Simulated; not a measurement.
# TaSeS (P3m1): notebook

Runs on TaSeS. Level: PBE. Tasks: single point.

All numbers are computed with an electronic-structure code; they aren't measurements. Logs are shortened: lines on timing, memory, paths and dates and some standing lists are left out, and cuts for length are marked.

## (1) The crystal as given

Symmetry: P3m1, No. 156, trigonal system. The conventional cell has a = 3.433 Å, b = 3.433 Å, c = 6.400 Å, α = 90.00°, β = 90.00°, γ = 120.00°. Ta (site symmetry 3m) is surrounded by 3 S at 2.49 Å and 3 Se at 2.62 Å. Around Se (site symmetry 3m) lie 3 Ta at 2.62 Å. Around S (site symmetry 3m) lie 3 Ta at 2.49 Å.

The cell comes from a database or a generator and needn't be the stable form of this composition.

## (2) Single point, PBE, 20.47 Å³/atom (volume scaled by 0.94)

input.yaml reads:

```yaml
crystal:
  lattice:
    - [3.3632401885, 0.0, 0.0]
    - [-1.6816200943, 2.9126514423, 0.0]
    - [0.0, 0.0, 6.2693021165]
  atoms:
    - { symbol: Ta, position: [0.0, 0.0, 0.010597] }
    - { symbol: Se, position: [0.6666666667, 0.3333333333, 0.743908] }
    - { symbol: S, position: [0.3333333333, 0.6666666667, 0.245495] }
kpoints:
  mp_grid: { grid: [9, 9, 4] }
scf:
  occupations: { method: fermi_dirac, width: 0.05 }
hamiltonian:
  xc: pbe
  pseudopotentials: { kind: all_electron, lapw: { basis_error: 0.001 } }
output:
  forces: true
  stress: true
  eigenvalues: true
```

Potentials or basis: all-electron LAPW, scalar-relativistic.

The run is started by

```bash
> dft run input.yaml --threads 2 --pin off --max-ram 6144MiB --backend cpu --events-out ev --progress --plain --runs-dir out
```

Log:

```text
Warning: RAYON_NUM_THREADS=2 ignored (pool sized by the plan → 2); use --threads N
LAPW: plane waves up to 8.962 Å⁻¹, error target 1.0e-3 eV per atom; small_component_spin mean_spin; S in spheres of 1.089 Å, 14 of its electrons in bands, Dirac shells []; Se in spheres of 1.214 Å, 24 of its electrons in bands, Dirac shells []; Ta in spheres of 1.348 Å, 43 of its electrons in bands, Dirac shells [] (how accurate: hamiltonian.pseudopotentials.lapw.basis_error, Limitations)
Engine: dft, aarch64-unknown-linux-gnu
Pseudopotentials: kind: all_electron
Pseudopotential: Ta, LAPW, valence charge 43, lapw/all_electron/scalar/gaussian/Ta, Koelling and Harmon's equation, gaussian nucleus
Pseudopotential: Se, LAPW, valence charge 24, lapw/all_electron/scalar/gaussian/Se, Koelling and Harmon's equation, gaussian nucleus
Pseudopotential: S, LAPW, valence charge 14, lapw/all_electron/scalar/gaussian/S, Koelling and Harmon's equation, gaussian nucleus
Functional definition: PBE
  parameter kappa = 0.804
  parameter beta = 0.06672455060314922
  exchange = pbe_x(kappa = kappa, mu = beta*pi^2/3)
  correlation = pbe_c(beta = beta)
Crystal: 3 atoms, lattice volume = 61.414 Å³
Basis set: ecut = 305.9820851611503 eV, 737 PW (Γ), exchange–correlation at level 2
Bands: 49, of which v1, the nominal top of the filled ones, is band 41 counted from 1 (40 counted from 0)
Symmetry: 6 space group operations
Space group: P3m1 (ITA 156), of the structure as read, at distance tolerance 3.9e-5 Å
k-points: 43 of 324 (time reversal used)
Non-local potential: Ta, projectors of the file, none
Non-local potential: Se, projectors of the file, none
Non-local potential: S, projectors of the file, none
Initial density: superposition of atomic densities (chi_scale 0.1, normalization cell, long waves kept (reshape's long-wave potential 0.28 eV rms))
Initial wavefunctions: plane waves of lowest kinetic energy (no species holds an atomic orbital)
Functional: x = pbe(κ = 0.804, μ = 0.2195149727645171), c = pbe(β = 0.06672455060314922)
iter 1 solved again at ethr=1.40e-3 eV; its pass at ethr=1.00e-1 eV (dr2=1.13e0 eV) is discarded
SCF iter   1: F=—  HF=-501560.533533 eV  |F-HF|=—  |Δ(HF+E_count)|=         —  Δρ=3.74e-2  dr2=1.13e0  ethr=1.40e-3  ⟨swp⟩=2.0  Hψ=13160  notcnv=0
preconditioner: auto → LDOS  [metal: Δε(μ)=0.033 eV  Ē_g=17.333 eV  σ=0.050 eV  W_gap=0.16  n_scr=22 (ndim 8)  ℏωp=26.4 eV  f_vac=0.160  D(μ)=1.58/eV (n_scr^D=10)  β→1.0]
SCF iter   2: F=—  HF=-501560.257011 eV  |F-HF|=—  |Δ(HF+E_count)|=   2.77e-1  Δρ=1.84e-2  dr2=2.84e-1  ethr=1.40e-3  ⟨swp⟩=3.0  Hψ=7041  notcnv=0
SCF iter   3: F=—  HF=-501560.149728 eV  |F-HF|=—  |Δ(HF+E_count)|=   1.07e-1  Δρ=5.90e-3  dr2=2.87e-2  ethr=3.50e-4  ⟨swp⟩=3.0  Hψ=6859  notcnv=0
SCF iter   4: F=—  HF=-501560.108219 eV  |F-HF|=—  |Δ(HF+E_count)|=   4.15e-2  Δρ=3.01e-3  dr2=7.21e-3  ethr=3.54e-5  ⟨swp⟩=2.0  Hψ=6118  notcnv=0
iter 5 solved again at ethr=6.42e-7 eV; its pass at ethr=8.90e-6 eV (dr2=5.20e-4 eV) is discarded
SCF iter   5: F=—  HF=-501560.103365 eV  |F-HF|=—  |Δ(HF+E_count)|=         —  Δρ=8.42e-4  dr2=5.20e-4  ethr=6.42e-7  ⟨swp⟩=2.0  Hψ=10470  notcnv=0
the basis was enlarged: its passes take 196.0 KiB over the memory plan, 2 of 2 planned eigensolver slots
SCF iter   6: F=—  HF=-501560.103299 eV  |F-HF|=—  |Δ(HF+E_count)|=   6.65e-5  Δρ=1.89e-4  dr2=3.32e-5  ethr=6.42e-7  ⟨swp⟩=2.0  Hψ=6110  notcnv=0
SCF iter   7: F=—  HF=-501560.103287 eV  |F-HF|=—  |Δ(HF+E_count)|=   1.21e-5  Δρ=5.93e-5  dr2=2.01e-6  ethr=4.10e-8  ⟨swp⟩=2.1  Hψ=6115  notcnv=0
SCF iter   8: F=—  HF=-501560.103287 eV  |F-HF|=—  |Δ(HF+E_count)|=   2.01e-7  Δρ=1.79e-5  dr2=2.31e-7  ethr=2.48e-9  ⟨swp⟩=3.0  Hψ=6288  notcnv=0
SCF iter   9: F=-501560.103287 eV  HF=-501560.103287 eV  |F-HF|=7.57e-9  |Δ(HF+E_count)|=   2.77e-7  Δρ=5.18e-6  dr2=1.27e-8  ethr=2.85e-10  ⟨swp⟩=2.1  Hψ=6115  notcnv=0
SCF 1 converged in 9 iterations: F = -501560.103287 eV  dr2 = 1.27e-8
SCF converged after 9 iterations
Free energy (F): -501560.103287 eV
Harris-Foulkes:  -501560.103287 eV  (|F-HF|=7.57e-9)
Internal energy: -501560.088505 eV  (E = F + TS)
E sigma→0 (E₀):  -501560.095896 eV
Entropy (-TS):   -0.014781 eV (-4.927 meV/atom)
Fermi energy:    13.564083 eV
--- Per-component energies (eV) ---
  E_band       = -7283.882370
  E_kinetic    = 552547.785193
  E_xc         = -11718.954302
  E_electrostatic = -1042388.919396  (all electrons and nuclei)
  E_smearing   = -0.014781  (= −TS)
  E_closure    = 0.000000  (closes the sum)
  E_atoms      = -501540.124005  (free atoms, spherical and without spin; not in F)
  Σ components = -501560.103287   (vs F -501560.103287, Δ=0.00e0)
  Basis errors (estimates in eV, not in F): energy 3.4e-4 per atom: plane waves 3.0e-4 (1.7e-4 summed), levels above the bands 5.7e-82, relativity 4.7e-8, radial functions 3.8e-5, core shells 8.5e-8; eigenvalues (radial functions only) 1.4e-6; not estimated: angular momenta, meshes, grids; target (lapw.basis_error) 1.0e-3; muffin-tin radii S 1.089 Å, Se 1.214 Å, Ta 1.348 Å
--- Forces (eV/Å), atoms counted from 1 ---
  atom   1  Ta     0.00000000    -0.00000000     0.00678075
  atom   2  Se     0.00000000     0.00000000    -0.79255871
  atom   3  S      0.00000000     0.00000000     0.78575822
  max |Σ_I F_I| component: 1.97e-5 eV/Å
--- Stress (GPa, compression-positive) ---
        7.315849      -0.000000       0.000000
       -0.000000       7.315849      -0.000000
        0.000000      -0.000000       7.671323
  P = ⅓ Tr σ = 7.4343 GPa (74.343 kbar)
--- Band table (eV; the first three rows and the last of 43) ---
  k-point 0: bands = ["-382.4588", "-382.4588", "-382.4313", "-204.0202", "-204.0202", "-203.9949", "-203.9909", "-203.9909", "-194.5430", "-192.3156", "-137.0886", "-137.0886", "-137.0845", "-134.0175", "-134.0175", "-133.9985", "-55.0651", "-34.2428", "-34.2428", "-34.2296", "-34.2296", "-34.2217", "-21.5734", "-21.5295", "-21.5295", "-6.9298", "-6.9011", "-6.8861", "-6.8861", "-6.8738", "-6.8653", "-6.8653", "-1.4789", "0.2258", "6.7284", "9.8934", "9.8934", "12.0403", "13.4265", "13.4265", "13.5515", "13.7773", "13.7773", "17.6563", "17.6563", "18.5751", "19.1410", "22.8276", "22.8276"]
  k-point 1: bands = ["-382.4588", "-382.4588", "-382.4313", "-204.0202", "-204.0202", "-203.9949", "-203.9909", "-203.9909", "-194.5430", "-192.3156", "-137.0886", "-137.0886", "-137.0845", "-134.0175", "-134.0175", "-133.9985", "-55.0651", "-34.2428", "-34.2428", "-34.2296", "-34.2296", "-34.2217", "-21.5734", "-21.5295", "-21.5295", "-6.9298", "-6.9011", "-6.8861", "-6.8861", "-6.8738", "-6.8653", "-6.8653", "-1.3835", "0.0495", "7.1581", "9.9034", "9.9034", "10.9706", "13.3717", "13.3717", "13.7677", "13.7677", "14.1744", "17.8030", "17.8030", "18.8339", "19.6154", "22.9176", "22.9176"]
  k-point 2: bands = ["-382.4588", "-382.4588", "-382.4313", "-204.0202", "-204.0202", "-203.9949", "-203.9909", "-203.9909", "-194.5430", "-192.3156", "-137.0886", "-137.0886", "-137.0845", "-134.0175", "-134.0175", "-133.9985", "-55.0651", "-34.2428", "-34.2428", "-34.2296", "-34.2296", "-34.2217", "-21.5735", "-21.5295", "-21.5295", "-6.9298", "-6.9011", "-6.8861", "-6.8861", "-6.8738", "-6.8653", "-6.8653", "-1.2635", "-0.1470", "7.7606", "9.9135", "9.9135", "10.0122", "13.3184", "13.3184", "13.7583", "13.7583", "14.4961", "17.9551", "17.9551", "19.0638", "20.3929", "22.6213", "22.9818"]
  k-point 42: bands = ["-382.4588", "-382.4588", "-382.4313", "-204.0202", "-204.0202", "-203.9949", "-203.9909", "-203.9909", "-194.5430", "-192.3156", "-137.0886", "-137.0886", "-137.0845", "-134.0175", "-134.0175", "-133.9985", "-55.0514", "-34.2414", "-34.2410", "-34.2303", "-34.2298", "-34.2199", "-21.7275", "-21.7228", "-21.5074", "-6.9203", "-6.9096", "-6.8854", "-6.8844", "-6.8711", "-6.8710", "-6.8642", "0.6322", "0.7162", "8.1656", "8.2132", "8.3124", "9.8286", "10.0710", "10.1382", "14.8514", "14.9043", "15.0857", "18.4741", "18.7087", "20.7452", "21.2793", "21.4454", "21.7482"]
```

It took 40 s on 2 threads of Arm Neoverse V2, shared host; peak memory 0.5 GiB.

What came out:

| Item | Value |
| --- | --- |
| Free energy | -501560.1033 eV |
| Pressure | 7.4 GPa |
| Largest force | 0.793 eV/Å |
| Band gap on the k mesh | none (metal or under the smearing width) |

Caveat: this functional lacks dispersion, which binds the layers, so the pressure and a relaxed spacing across them are unreliable.

## (3) Single point, PBE, 20.91 Å³/atom (volume scaled by 0.96)

input.yaml: that of step 2 with these lines changed.

```diff
@@ -2,5 +2,5 @@
   lattice:
-    - [3.3632401885, 0.0, 0.0]
-    - [-1.6816200943, 2.9126514423, 0.0]
-    - [0.0, 0.0, 6.2693021165]
+    - [3.3869257589, 0.0, 0.0]
+    - [-1.6934628795, 2.933163748, 0.0]
+    - [0.0, 0.0, 6.313453586]
   atoms:
```

Potentials or basis: all-electron LAPW, scalar-relativistic.

The run is started by

```bash
> dft run input.yaml --threads 2 --pin off --max-ram 6144MiB --backend cpu --events-out ev --progress --plain --runs-dir out
```

Run time: 40 s. Hardware: 2 threads of Arm Neoverse V2, shared host; peak memory 0.5 GiB.

The run converged. Its results:

* Free energy: -501560.1521 eV
* Pressure: 4.6 GPa
* Largest force: 0.450 eV/Å
* Band gap on the k mesh: none (metal or under the smearing width)

Caveat: this functional lacks dispersion, which binds the layers, so the pressure and a relaxed spacing across them are unreliable.

## (4) Single point, PBE, 21.34 Å³/atom (volume scaled by 0.98)

input.yaml: that of step 3 with these lines changed.

```diff
@@ -2,5 +2,5 @@
   lattice:
-    - [3.3869257589, 0.0, 0.0]
-    - [-1.6934628795, 2.933163748, 0.0]
-    - [0.0, 0.0, 6.313453586]
+    - [3.4102846058, 0.0, 0.0]
+    - [-1.7051423029, 2.9533931028, 0.0]
+    - [0.0, 0.0, 6.3569960212]
   atoms:
```

The run is started by

```bash
> dft run input.yaml --threads 2 --pin off --max-ram 6144MiB --backend cpu --events-out ev --progress --plain --runs-dir out
```

Run time: 39 s. Hardware: 2 threads of Arm Neoverse V2, shared host; peak memory 0.5 GiB.

Results (log left out):

```yaml
Free_energy: -501560.1788 eV
Pressure: 2.0 GPa
Largest_force: 0.133 eV/Å
Band_gap_on_the_k_mesh: none (metal or under the smearing width)
```

Caveat: this functional lacks dispersion, which binds the layers, so the pressure and a relaxed spacing across them are unreliable.

## (5) Single point, PBE, 21.78 Å³/atom

input.yaml: that of step 4 with these lines changed.

```diff
@@ -2,5 +2,5 @@
   lattice:
-    - [3.4102846058, 0.0, 0.0]
-    - [-1.7051423029, 2.9533931028, 0.0]
-    - [0.0, 0.0, 6.3569960212]
+    - [3.4333277683, 0.0, 0.0]
+    - [-1.7166638842, 2.9733490669, 0.0]
+    - [0.0, 0.0, 6.39995]
   atoms:
```

The run is started by

```bash
> dft run input.yaml --threads 2 --pin off --max-ram 6144MiB --backend cpu --events-out ev --progress --plain --runs-dir out
```

Run time: 39 s. Hardware: 2 threads of Arm Neoverse V2, shared host; peak memory 0.5 GiB.

The run converged. Its results:

```
Free energy            : -501560.1856 eV
Pressure               : -0.3 GPa
Largest force          : 0.162 eV/Å
Band gap on the k mesh : none (metal or under the smearing width)
```

Caveat: this functional lacks dispersion, which binds the layers, so the pressure and a relaxed spacing across them are unreliable.

## (6) Single point, PBE, 22.21 Å³/atom (volume scaled by 1.02)

input.yaml: that of step 5 with these lines changed.

```diff
@@ -2,5 +2,5 @@
   lattice:
-    - [3.4333277683, 0.0, 0.0]
-    - [-1.7166638842, 2.9733490669, 0.0]
-    - [0.0, 0.0, 6.39995]
+    - [3.4560657009, 0.0, 0.0]
+    - [-1.7280328505, 2.9930406942, 0.0]
+    - [0.0, 0.0, 6.44233501]
   atoms:
```

Potentials or basis: all-electron LAPW, scalar-relativistic.

The run is started by

```bash
> dft run input.yaml --threads 2 --pin off --max-ram 6144MiB --backend cpu --events-out ev --progress --plain --runs-dir out
```

Wall time 39 s (2 threads of Arm Neoverse V2, shared host); peak memory 0.5 GiB.

It converged, with:

```
Free energy            : -501560.1744 eV
Pressure               : -2.4 GPa
Largest force          : 0.432 eV/Å
Band gap on the k mesh : none (metal or under the smearing width)
```

Caveat: this functional lacks dispersion, which binds the layers, so the pressure and a relaxed spacing across them are unreliable.

## (7) Single point, PBE, 22.65 Å³/atom (volume scaled by 1.04)

input.yaml: that of step 6 with these lines changed.

```diff
@@ -2,5 +2,5 @@
   lattice:
-    - [3.4560657009, 0.0, 0.0]
-    - [-1.7280328505, 2.9930406942, 0.0]
-    - [0.0, 0.0, 6.44233501]
+    - [3.4785083149, 0.0, 0.0]
+    - [-1.7392541575, 3.012476568, 0.0]
+    - [0.0, 0.0, 6.4841695265]
   atoms:
```

The run is started by

```bash
> dft run input.yaml --threads 2 --pin off --max-ram 6144MiB --backend cpu --events-out ev --progress --plain --runs-dir out
```

It took 36 s on 2 threads of Arm Neoverse V2, shared host; peak memory 0.5 GiB.

The run converged. Its results:

| Item | Value |
| --- | --- |
| Free energy | -501560.1472 eV |
| Pressure | -4.3 GPa |
| Largest force | 0.685 eV/Å |
| Band gap on the k mesh | none (metal or under the smearing width) |

Caveat: this functional lacks dispersion, which binds the layers, so the pressure and a relaxed spacing across them are unreliable.

## (8) Single point, PBE, 23.08 Å³/atom (volume scaled by 1.06)

input.yaml: that of step 7 with these lines changed.

```diff
@@ -2,5 +2,5 @@
   lattice:
-    - [3.4785083149, 0.0, 0.0]
-    - [-1.7392541575, 3.012476568, 0.0]
-    - [0.0, 0.0, 6.4841695265]
+    - [3.5006650161, 0.0, 0.0]
+    - [-1.7503325081, 3.0316648341, 0.0]
+    - [0.0, 0.0, 6.5254710829]
   atoms:
```

The run is started by

```bash
> dft run input.yaml --threads 2 --pin off --max-ram 6144MiB --backend cpu --events-out ev --progress --plain --runs-dir out
```

It took 36 s on 2 threads of Arm Neoverse V2, shared host; peak memory 0.49 GiB.

The run converged. Its results:

* Free energy: -501560.1053 eV
* Pressure: -6.0 GPa
* Largest force: 0.919 eV/Å
* Band gap on the k mesh: none (metal or under the smearing width)

Caveat: this functional lacks dispersion, which binds the layers, so the pressure and a relaxed spacing across them are unreliable.
